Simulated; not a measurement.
The system is KNi2S2.

```xyz
5
Lattice="-1.8955 1.8955 6.4145 1.8955 -1.8955 6.4145 1.8955 1.8955 -6.4145" Properties=species:S:1:pos:R:3 pbc="T T T"
Ni    1.8955    0.0000    3.2073
Ni    0.0000    1.8955    3.2073
K     0.0000    0.0000    0.0000
S     0.0000    0.0000    8.2106
S     0.0000    0.0000    4.6184
```

Alike in all runs: program unnamed; functional PBEsol; potentials or basis built-in PAW; cutoff 420 eV (not typed: the program's choice for these potentials); k mesh 10 × 10 × 10; occupations fermi-dirac, width 0.05 eV.

Starts and where they ended:

```csv
start,free energy over the lowest (meV/atom),net moment (μB),site or absolute moments (μB),gap
"collinear spin, ferromagnetic start of up to 2.5 μB",0.0,2.43,Ni +0.94; K +0.01; S +0.19,none (metal or under the smearing width)
"collinear spin, ferrimagnetic start of up to 1 μB",0.0,2.43,Ni +0.94; K +0.01; S +0.19,none (metal or under the smearing width)
"collinear spin, random start of up to 1.15 μB",0.0,2.43,Ni +0.94; K +0.01; S +0.19,none (metal or under the smearing width)
"collinear spin, antiferromagnetic start of up to 1 μB",0.0,2.43,Ni +0.94; K +0.01; S +0.19,none (metal or under the smearing width)
no spin polarisation,19.9,-,-,none (metal or under the smearing width)
"collinear spin, ferromagnetic start of up to 1 μB",0.0,2.43,Ni +0.94; K +0.01; S +0.19,none (metal or under the smearing width)
```

Allowing spin polarisation gains 20 meV/atom. A still lower state may exist.

Caveats: the cell is far from rest, so the order of the states can change on relaxing; forces of over 1 eV/Å show positions far from the minimum, so gaps and moduli don't describe the material at rest; the starting moments weren't kept (some runs).

Run times: 6 timed runs behind this (PBEsol single point; inputs of 5 atoms) took 16 s to 2 min of wall time each (median 79 s), on one thread of Intel Xeon at 2.3 GHz. Launch command: `dft run input.yaml --threads 1 --pin off --max-ram 3584MiB --backend cpu --events-out ev --progress --plain --runs-dir out`. The hosts were shared with other jobs. The program was a development build.
